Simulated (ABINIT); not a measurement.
Crystal: ScRu3C.

```
Ru Sc C
1.0
     4.06131    0.00000    0.00000
     0.00000    4.06131    0.00000
     0.00000    0.00000    4.06131
Ru Sc C
3 1 1
Cartesian
  2.0307 2.0307 0.0000
  2.0307 0.0000 2.0307
  0.0000 2.0307 2.0307
  0.0000 0.0000 0.0000
  2.0307 2.0307 2.0307
```

The cell comes from a database or a generator and needn't be the stable form of this composition.

- Program: ABINIT 10.8.3 (patched build)
- Task: single point
- Functional: PBE
- Potentials or basis: JTH PAW PBE v2.0
- Cutoff: 517 eV
- k mesh: 7 × 7 × 7
- Occupations: fermi-dirac, width 0.05 eV
- Spin: no spin polarisation

On this cell: pressure 2.1 GPa; largest force zero by symmetry; band gap on the k mesh none (metal or under the smearing width).

The same run follows on a disturbed copy (atoms moved at random, drawn with an rms of 0.05 Å):

```
Ru Sc C
1.0
     4.06131    0.00000    0.00000
     0.00000    4.06131    0.00000
     0.00000    0.00000    4.06131
Ru Sc C
3 1 1
Cartesian
  2.0309 2.0230 0.0071
  2.0742 0.0445 2.0493
  -0.0213 2.0439 2.0775
  -0.0759 0.0184 0.0081
  2.0521 2.0704 2.0723
```

Question: What does the disturbed cell give?

Answer: The energy (extrapolated to zero smearing) moves by +13.5 meV/atom; pressure 2.8 GPa; largest force 0.755 eV/Å; band gap on the k mesh none (metal or under the smearing width).

Forces on the atoms (eV/Å):
```
Ru  -0.249  0.231  0.570
Ru  -0.534 -0.370 -0.064
Ru   0.710  0.091 -0.240
Sc   0.611 -0.034  0.140
C   -0.538  0.082 -0.406
```

Stress tensor (GPa, compression positive):
```
 3.08  0.11 -0.12
 0.11  2.62  0.05
-0.12  0.05  2.84
```

Of two timed runs behind this (PBE single point; inputs of 5 atoms), the shorter took 89 s of wall time and the longer 13 min, on one thread of Arm Neoverse V1. Launch command: `abinit run.abi > log 2>&1`. The hosts were shared, so the times are rough.
